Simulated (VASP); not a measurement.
# GaAs (P6_3mc) in VASP: band structure with PBEsol

Aim: the band structure of GaAs with PBEsol.

All numbers are computed with VASP 6.6.1; they aren't measurements. Logs are shortened: lines on timing, memory, paths and dates and some standing lists are left out, and cuts for length are marked.

**1. Starting point**

The structure is hexagonal, space group P6_3mc (No. 186). The conventional cell has a = 3.990 Å, b = 3.990 Å, c = 6.578 Å, α = 90.00°, β = 90.00°, γ = 120.00°. Ga (site symmetry 3m) has 4 As at 2.45 to 2.46 Å as nearest neighbours. Around As (site symmetry 3m) lie 4 Ga at 2.45 to 2.46 Å.

Measurements of this composition are mostly on another form, of space group No. 216.

**2. Band structure, PBEsol**

Input file INCAR:

```
PREC = Accurate
ENCUT = 520
EDIFF = 1E-6
ISMEAR = 0
SIGMA = 0.03
LREAL = False
LASPH = True
NELM = 80
ALGO = Fast
ISIF = 2
LWAVE = False
LCHARG = False
GGA = PS
NBANDS = 26
ICORELEVEL = 1
```

Input file KPOINTS:

```
Automatic mesh
0
Gamma
  12 12 5
```

Input file POSCAR:

```
GaAs                                    
1.0
    3.9903178738      0.0000000000      0.0000000000
   -1.9951589369      3.4557166545      0.0000000000
    0.0000000000      0.0000000000      6.5784331277
  Ga              As            
     2     2
Direct
     0.3333333300000021    0.6666666699999979    0.0000184697503087
     0.6666666699999979    0.3333333300000021    0.5000184697503016
     0.3333333300000021    0.6666666699999979    0.3739815302497007
     0.6666666699999979    0.3333333300000021    0.8739815302496936
```

Input file KPOINTS_OPT:

```
explicit points
141
Reciprocal
 0.0000000000  0.0000000000  0.0000000000 1
 0.0357142857  0.0000000000  0.0000000000 1
 0.0714285714  0.0000000000  0.0000000000 1
 0.1071428571  0.0000000000  0.0000000000 1
 0.1428571429  0.0000000000  0.0000000000 1
 0.1785714286  0.0000000000  0.0000000000 1
[... 133 lines left out ...]
 0.5000000000  0.0000000000  0.5000000000 1
 0.5000000000  0.0000000000  0.0000000000 1
```

Potentials or basis: VASP PAW PBE potentials, release 64 (Ga_d, As).

Launch:

```
$ cat potpaw_PBE.64/Ga_d/POTCAR potpaw_PBE.64/As/POTCAR > POTCAR
$ mpirun -np 1 vasp_std > vasp.out
```

OUTCAR:

```text
PREC = Accurate
   ENCUT = 520
   EDIFF = 1E-6
   ISMEAR = 0
   LREAL = False
   LASPH = True
   NELM = 80
   ISIF = 2
   GGA = PS

 ion  position               nearest neighbor table
   1  0.333  0.667  0.000-   4 2.45   4 2.45   4 2.45   3 2.46
   2  0.667  0.333  0.500-   3 2.45   3 2.45   3 2.45   4 2.46
   3  0.333  0.667  0.374-   2 2.45   2 2.45   2 2.45   1 2.46
   4  0.667  0.333  0.874-   1 2.45   1 2.45   1 2.45   2 2.46

  LATTYP: Found a hexagonal cell.
 ALAT       =     3.9903178738
 C/A-ratio  =     1.6485987673

  Lattice vectors:

 A1 = (   3.9903178738,   0.0000000000,   0.0000000000)
 A2 = (  -1.9951589369,   3.4557166545,   0.0000000000)
 A3 = (   0.0000000000,   0.0000000000,   6.5784331277)

Analysis of symmetry for initial positions (statically):
=====================================================================
 Subroutine PRICEL returns:
 Original cell was already a primitive cell.

 Routine SETGRP: Setting up the symmetry group for a
 hexagonal supercell.

 Subroutine GETGRP returns: Found 12 space group operations
 (whereof  6 operations were pure point group operations)
 out of a pool of 24 trial point group operations.

The static configuration has the point symmetry C_3v.
 The point group associated with its full space group is C_6v.

Analysis of symmetry for dynamics (positions and initial velocities):
=====================================================================
 Subroutine PRICEL returns:
 Original cell was already a primitive cell.

 Routine SETGRP: Setting up the symmetry group for a
 hexagonal supercell.

 Subroutine GETGRP returns: Found 12 space group operations
 (whereof  6 operations were pure point group operations)
 out of a pool of 24 trial point group operations.

The dynamic configuration has the point symmetry C_3v.
 The point group associated with its full space group is C_6v.

 Subroutine INISYM returns: Found 12 space group operations
 (whereof  6 operations are pure point group operations),
 and found     1 'primitive' translations

----------------------------------------------------------------------------------------

                                     Primitive cell

  volume of cell :      90.7127

  direct lattice vectors                    reciprocal lattice vectors
     3.990317874  0.000000000  0.000000000     0.250606601  0.144687788  0.000000000
    -1.995158937  3.455716655  0.000000000     0.000000000  0.289375577  0.000000000
     0.000000000  0.000000000  6.578433128     0.000000000  0.000000000  0.152011882

  length of vectors
     3.990317874  3.990317880  6.578433128     0.289375577  0.289375577  0.152011882

  position of ions in fractional coordinates (direct lattice)
     0.333333330  0.666666670  0.000018470
     0.666666670  0.333333330  0.500018470
     0.333333330  0.666666670  0.373981530
     0.666666670  0.333333330  0.873981530

  ion indices of the primitive-cell ions
   primitive index   ion index
                 1           1
                 2           2
                 3           3
                 4           4

----------------------------------------------------------------------------------------

 KPOINTS: Automatic mesh

Automatic generation of k-mesh.
 Grid dimensions read from file:
 generate k-points for:   12   12    5

 Generating k-lattice:

  Cartesian coordinates                     Fractional coordinates (reciprocal lattice)
     0.020883883  0.012057316  0.000000000     0.083333333 -0.000000000  0.000000000
     0.000000000  0.024114631  0.000000000     0.000000000  0.083333333  0.000000000
     0.000000000  0.000000000  0.030402376     0.000000000  0.000000000  0.200000000

  Length of vectors
     0.024114631  0.024114631  0.030402376

  Shift w.r.t. Gamma in fractional coordinates (k-lattice)
     0.000000000  0.000000000  0.000000000

 Subroutine IBZKPT returns following result:
 ===========================================

 Found     57 irreducible k-points:

 Following reciprocal coordinates:
            Coordinates               Weight
  0.000000  0.000000  0.000000      1.000000
  0.083333  0.000000  0.000000      6.000000
  0.166667  0.000000  0.000000      6.000000
  0.250000  0.000000  0.000000      6.000000
  0.333333  0.000000  0.000000      6.000000
  0.416667  0.000000  0.000000      6.000000
[... 16 lines left out ...]
  0.250000  0.000000  0.200000     12.000000
  0.333333  0.000000  0.200000     12.000000
 [... further k-points ...]
   k-points           NKPTS =     57   k-points in BZ     NKDIM =     57   number of bands    NBANDS=     26
   number of dos      NEDOS =    301   number of ions     NIONS =      4
   total plane-waves  NPLWV =  45000
   dimension x,y,z NGX =    30 NGY =   30 NGZ =   50
   dimension x,y,z NGXF=    60 NGYF=   60 NGZF=  100
   ions per type =               2   2
   NGX,Y,Z   is equivalent  to a cutoff of  12.50, 12.50, 12.64 a.u.
   NGXF,Y,Z  is equivalent  to a cutoff of  25.00, 25.00, 25.27 a.u.
 SYSTEM =  unknown system
   PREC   = accura    normal or accurate (medium, high low for compatibility)
   ISTART =      0    job   : 0-new  1-cont  2-samecut
   ICHARG =      2    charge: 1-file 2-atom 10-const
   ISPIN  =      1    spin polarized calculation?
   LNONCOLLINEAR =      F non collinear calculations
   LSORBIT =      F    spin-orbit coupling
   LASPH  =      T    aspherical Exc in radial PAW
   ENCUT  =  520.0 eV  38.22 Ry    6.18 a.u.   7.42  7.42 12.23*2*pi/ulx,y,z
   NELM   =     80;   NELMIN=  2; NELMDL= -5     # of ELM steps
   EDIFF  = 0.1E-05   stopping-criterion for ELM
   LREAL  =      F    real-space projection
   EDIFFG = 0.1E-04   stopping-criterion for IOM
   NSW    =      0    number of steps for IOM
   IBRION =     -1    ionic relax: 0-MD 1-quasi-New 2-CG
   NFREE  =      0    steps in history (QN), initial steepest desc. (CG)
   ISIF   =      2    stress and relaxation
   ISYM   =      2    0-nonsym 1-usesym 2-fastsym
   POTIM  = 0.5000    time-step for ionic-motion
   TEBEG  =    0.0;   TEEND  =   0.0 temperature during run
   PSTRESS=    0.0 pullay stress
   NELECT =      36.0000    total number of electrons
   NUPDOWN=      -1.0000    fix difference up-down
   EMIN   =  10.00;   EMAX   =-10.00  energy-range for DOS
   EFERMI =   0.00;   METHOD = LEGACY
   ISMEAR =     0;   SIGMA  =   0.03  broadening in eV -4-tet -1-fermi 0-gaus
   EFERMI_NEDOS =   21; number of points for ismear=-14 and -15
   IALGO  =     68    algorithm
   IMIX   =      4    mixing-type and parameters
     AMIX     =   0.40;   BMIX     =  1.00
     AMIX_MAG =   1.60;   BMIX_MAG =  1.00
  volume/ion in A,a.u.               =      22.68       153.04
  Fermi-wavevector in a.u.,A,eV,Ry     =   1.203057  2.273449 19.692349  1.447347
  Thomas-Fermi vector in A             =   2.338821
   LORBIT       =      0    0 simple, 1 ext, 2 COOP (PROOUT), +10 PAW based schemes
   GGA     = PS    functional components
   LHFCALC =     F    Hartree Fock is set to
   AEXX    =    0.0000 exact exchange contribution
   IVDW    =     0    specifies the selected vdW correction
   LEPSILON=     F    determine dielectric tensor
   LRPA    =     F    only Hartree local field effects (RPA)
 non-spin polarized calculation
 RMM-DIIS sequential band-by-band and
 Gauss-broadening in eV      SIGMA  =   0.03
  energy-cutoff  :      520.00
  volume of cell :       90.71
 maximum number of plane-waves:      2473
 NGX is ok and might be reduce to    30
   NGX = 15   NGY = 15   NGZ = 25

 number of electron      35.9999966 magnetization

 Free energy of the ion-electron system (eV)
  ---------------------------------------------------
  ext. energy  EPLUGINS =         0.00000000
  ---------------------------------------------------
  free energy    TOTEN  =       -18.14133875 eV

  energy without entropy =      -18.14133875  energy(sigma->0) =      -18.14133875

 the core state eigenenergies are
   1-  1s -10220.6255  2s  -1254.0210  2p  -1090.4880  3s   -139.9104  3p    -90.6372

   2-  1s -10220.6255  2s  -1254.0210  2p  -1090.4880  3s   -139.9104  3p    -90.6371

   3-  1s -11708.1314  2s  -1476.7199  2p  -1293.5447  3s   -180.7042  3p   -124.0845
       3d    -31.1141
   4-  1s -11708.1314  2s  -1476.7199  2p  -1293.5447  3s   -180.7042  3p   -124.0845
       3d    -31.1141

 E-fermi :   4.0456     XC(G=0):  -9.7494

 val. band max:        3.8664591160   @ k =   0.0000   0.0000   0.0000
 cond. band min:       4.2978235237   @ k =   0.0000   0.0000   0.0000
 fundamental gap:      0.4313644078
 Fermi energy:         4.0455518625

 k-point     1 :       0.0000    0.0000    0.0000
  band No.  band energies     occupation
      1     -11.0852      2.00000
      2     -11.0053      2.00000
      3     -11.0022      2.00000
      4     -11.0022      2.00000
      5     -10.9897      2.00000
      6     -10.9897      2.00000
[... 18 lines left out ...]
     25       9.2192      0.00000
     26      10.9572      0.00000

 k-point     2 :       0.0833    0.0000    0.0000
  band No.  band energies     occupation
      1     -11.0874      2.00000
      2     -11.0090      2.00000
      3     -11.0034      2.00000
      4     -11.0006      2.00000
      5     -10.9877      2.00000
      6     -10.9877      2.00000
[... 18 lines left out ...]
     25       9.5030      0.00000
     26      11.0878      0.00000

 k-point     3 :       0.1667    0.0000    0.0000
  band No.  band energies     occupation
      1     -11.0933      2.00000
      2     -11.0259      2.00000
      3     -10.9993      2.00000
      4     -10.9963      2.00000
      5     -10.9821      2.00000
      6     -10.9821      2.00000
[... 572 lines left out ...]
 k-point    23 :       0.2500    0.0000    0.2000
  band No.  band energies     occupation
      1     -11.0961      2.00000
      2     -11.0528      2.00000
      3     -10.9923      2.00000
      4     -10.9897      2.00000
      5     -10.9763      2.00000
      6     -10.9763      2.00000
[... 18 lines left out ...]
     25      10.7874      0.00000
     26      11.2556      0.00000

 k-point    24 :       0.3333    0.0000    0.2000
  band No.  band energies     occupation
      1     -11.1045      2.00000
      2     -11.0717      2.00000
      3     -10.9879      2.00000
      4     -10.9853      2.00000
      5     -10.9696      2.00000
      6     -10.9696      2.00000
[... 18 lines left out ...]
     25      11.3834      0.00000
     26      12.1373      0.00000

 [... further k-points ...]

------------------------ aborting loop because EDIFF is reached ----------------------------------------

  FORCE on cell =-STRESS in cart. coord.  units (eV):
  Direction    XX          YY          ZZ          XY          YZ          ZX
  --------------------------------------------------------------------------------------
  -------------------------------------------------------------------------------------
  Total        0.0252393      0.0252393      0.0353826      0.0000000     -0.0000000      0.0000000
  in kB        0.4457790      0.4457790      0.6249306      0.0000000     -0.0000000      0.0000000
  external PRESSURE =       0.5054962 kB  Pullay stress =       0.0000000 kB

 VOLUME and BASIS-vectors are now :
 -----------------------------------------------------------------------------
  energy-cutoff  :      520.00
  volume of cell :       90.71
      direct lattice vectors                 reciprocal lattice vectors
     3.990317874  0.000000000  0.000000000     0.250606601  0.144687788  0.000000000
    -1.995158937  3.455716655  0.000000000     0.000000000  0.289375577  0.000000000
     0.000000000  0.000000000  6.578433128     0.000000000  0.000000000  0.152011882

 POSITION                                       TOTAL-FORCE (eV/Angst)
 -----------------------------------------------------------------------------------
     -0.00000      2.30381      0.00012         0.000000      0.000000      0.000005
      1.99516      1.15191      3.28934        -0.000000     -0.000000      0.000005
     -0.00000      2.30381      2.46021        -0.000000     -0.000000     -0.000005
      1.99516      1.15191      5.74943        -0.000000     -0.000000     -0.000005
 -----------------------------------------------------------------------------------
    total drift:                               -0.000008      0.000005      0.000432

  FREE ENERGIE OF THE ION-ELECTRON SYSTEM (eV)
  ---------------------------------------------------
  free  energy   TOTEN  =       -18.1413387545 eV

  energy  without entropy=      -18.1413387545  energy(sigma->0) =      -18.14133875
```

Wall time 4.9 min (1 thread of Intel Xeon Platinum 8259CL at 2.50GHz (Skylake/Cascade Lake), shared host); peak memory 0.34 GiB.

Results:

```yaml
Free_energy: -18.1413 eV
Pressure: 0.1 GPa
Band_gap_on_the_k_mesh: 0.43 eV, direct
Band_gap_along_the_path: 0.43 eV, direct
```

Levels at the corners of the path, in eV from the valence-band top:
```
point  band 14  band 15  band 16  band 17  band 18  band 19  band 20  band 21  band 22  band 23
    Γ    -1.26    -1.26    -0.19     0.00     0.00     0.43     0.64     3.43     3.43     3.81
    M    -5.88    -4.17    -2.75    -2.47    -1.23     1.22     2.24     3.70     4.50     5.48
    M    -5.88    -4.17    -2.75    -2.47    -1.23     1.22     2.24     3.70     4.50     5.48
    K    -6.33    -4.60    -3.11    -3.11    -2.87     2.10     4.70     4.70     6.25     6.25
    K    -6.33    -4.60    -3.11    -3.11    -2.87     2.10     4.70     4.70     6.25     6.25
    Γ    -1.26    -1.26    -0.19     0.00     0.00     0.43     0.64     3.43     3.43     3.81
    Γ    -1.26    -1.26    -0.19     0.00     0.00     0.43     0.64     3.43     3.43     3.81
    A    -4.30    -0.72    -0.72    -0.72    -0.72     1.38     1.38     4.25     4.25     4.25
    A    -4.30    -0.72    -0.72    -0.72    -0.72     1.38     1.38     4.25     4.25     4.25
    L    -6.79    -2.24    -2.24    -2.12    -2.12     1.20     1.20     2.83     2.83     6.77
    L    -6.79    -2.24    -2.24    -2.12    -2.12     1.20     1.20     2.83     2.83     6.77
    H    -6.78    -3.91    -3.91    -1.77    -1.77     1.98     1.98     4.63     4.63     6.16
    H    -6.78    -3.91    -3.91    -1.77    -1.77     1.98     1.98     4.63     4.63     6.16
    A    -4.30    -0.72    -0.72    -0.72    -0.72     1.38     1.38     4.25     4.25     4.25
    L    -6.79    -2.24    -2.24    -2.12    -2.12     1.20     1.20     2.83     2.83     6.77
    M    -5.88    -4.17    -2.75    -2.47    -1.23     1.22     2.24     3.70     4.50     5.48
    K    -6.33    -4.60    -3.11    -3.11    -2.87     2.10     4.70     4.70     6.25     6.25
    H    -6.78    -3.91    -3.91    -1.77    -1.77     1.98     1.98     4.63     4.63     6.16
```

Core levels (eV, on the scale of the bands):
```tsv
atom	levels
1 Ga	1s -10220.6, 2s -1254.0, 2p -1090.5, 3s -139.9, 3p -90.6
2 Ga	1s -10220.6, 2s -1254.0, 2p -1090.5, 3s -139.9, 3p -90.6
3 As	1s -11708.1, 2s -1476.7, 2p -1293.5, 3s -180.7, 3p -124.1, 3d -31.1
4 As	1s -11708.1, 2s -1476.7, 2p -1293.5, 3s -180.7, 3p -124.1, 3d -31.1
```

Caveat: the PAW data sets were made with another functional, which shifts forces and pressure a little. As with any semilocal functional, this PBEsol gap is likely too small.
